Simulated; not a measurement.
The system is SmO.

```
CELL_PARAMETERS angstrom
0.00000 2.51600 2.51600
2.51600 0.00000 2.51600
2.51600 2.51600 0.00000
ATOMIC_POSITIONS crystal
Sm 0.00000 0.00000 0.00000
O 0.50000 0.50000 0.50000
```

Alike in all runs: program unnamed; functional PBE; potentials or basis built-in PAW; cutoff 420 eV (not typed: the program's choice for these potentials); k mesh 9 × 9 × 9; occupations fermi-dirac, width 0.05 eV.

The same cell was started in several ways:

```csv
start,free energy over the lowest (meV/atom),net moment (μB),site or absolute moments (μB),gap
"collinear spin, random start of up to 5.18 μB",0.0,5.87,Sm +5.48; O -0.08,none (metal or under the smearing width)
"collinear spin, ferromagnetic start of up to 5 μB",0.0,5.87,Sm +5.48; O -0.08,none (metal or under the smearing width)
no spin polarisation,2254.9,-,-,none (metal or under the smearing width)
```

Allowing spin polarisation gains 2255 meV/atom. A still lower state may exist.

Caveats: without U or exact exchange the f levels are misplaced, which can close gaps and shift moments and volumes; the magnetic or orbital state may not be the lowest (some runs); spin-orbit coupling is left out, which moves the levels of the heavy elements (some runs).

Run times: 3 timed runs behind this (PBE single point; inputs of 2 atoms) needed 0.86 to 5.4 s of wall time each, on 2 threads of Arm Neoverse V2. Launch command: `dft run input.yaml --threads 2 --pin off --max-ram 5632MiB --backend cpu --events-out ev --progress --plain --runs-dir out`. The hosts were shared with other jobs. The program was a development build.
